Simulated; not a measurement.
Wanted: the native input for a run.

```
Task                : relaxation of cell and atoms
Functional          : PBEsol
Potentials or basis : built-in PAW
Cutoff              : 420 eV (not typed: the program's choice for these potentials)
k mesh              : 6 × 6 × 6
Occupations         : fermi-dirac, width 0.05 eV
Spin                : collinear spin, ferromagnetic start
Starting moments    : [0.0, 4.0, 0.0, 0.0, 0.0] μB
```

Crystal: RbMnF3.

```xyz
5
Lattice="4.2325 0.0000 0.0000 0.0000 4.2325 0.0000 0.0000 0.0000 4.2325" Properties=species:S:1:pos:R:3 pbc="T T T"
Rb    0.0000    0.0000    0.0000
Mn    2.1162    2.1162    2.1162
F     0.0000    2.1162    2.1162
F     2.1162    2.1162    0.0000
F     2.1162    0.0000    2.1162
```

The cell is a database's computed one.

These files were run (other wordings do the same):

input.yaml

```yaml
crystal:
  lattice:
    - [4.23247214, 0.0, 0.0]
    - [0.0, 4.23247214, 0.0]
    - [0.0, 0.0, 4.23247214]
  atoms:
    - { symbol: Rb, position: [0.0, 0.0, 0.0] }
    - { symbol: Mn, position: [0.5, 0.5, 0.5], spin: 4.0 }
    - { symbol: F, position: [0.0, 0.5, 0.5] }
    - { symbol: F, position: [0.5, 0.5, 0.0] }
    - { symbol: F, position: [0.5, 0.0, 0.5] }
hamiltonian:
  xc: pbesol
  pseudopotentials: { kind: paw }
magnetization:
  spin_polarized: true
kpoints:
  mp_grid: { grid: [6, 6, 6] }
scf:
  occupations: { method: fermi_dirac, width: 0.05 }
output:
  forces: true
  stress: true
  eigenvalues: true
relax:
  f_tol: 0.01
  max_steps: 40
  cell: { stress_tol: 0.05 }
```

Potentials or basis: built-in PAW.

Launch:

```sh
$ dft run input.yaml --threads 2 --pin off --max-ram 5632MiB --backend cpu --events-out ev --progress --plain --runs-dir out
```

Results of the run:

* Relaxed volume: 15.07 Å³/atom
* Relaxed cell: a = 4.223 Å, b = 4.223 Å, c = 4.223 Å, α = 90.00°, β = 90.00°, γ = 90.00°
* Space group after relaxing (to 0.05 Å): Pm-3m (No. 221)
* Energy gained by relaxing: 0.2 meV/atom
* Ionic steps: 4
* Pressure after relaxing: 0.0 GPa
* Band gap on the k mesh: 1.37 eV, indirect (least direct gap 2.03 eV)
* Net moment: 5.00 μB per cell
* Absolute moment: 5.00 μB per cell
* Site moments: Rb +0.00; Mn +4.16; F +0.08 μB

Caveat: the plane-wave basis is chosen anew once the cell has moved, so the energies of steps on either side of that aren't comparable; the pressure holds a Pulay correction of +0.5 GPa for the finite cutoff; a cell with one magnetic atom can't hold antiferromagnetic order, which such compounds often take; the PAW data sets come from PBE, with cores solved anew for the run's functional, which leaves a small shift of forces and pressure.

Wall time 8.8 s on 2 threads of AMD EPYC 7R43 64-Core Processor (Zen 3), with other jobs on the host, peak memory 0.47 GiB.
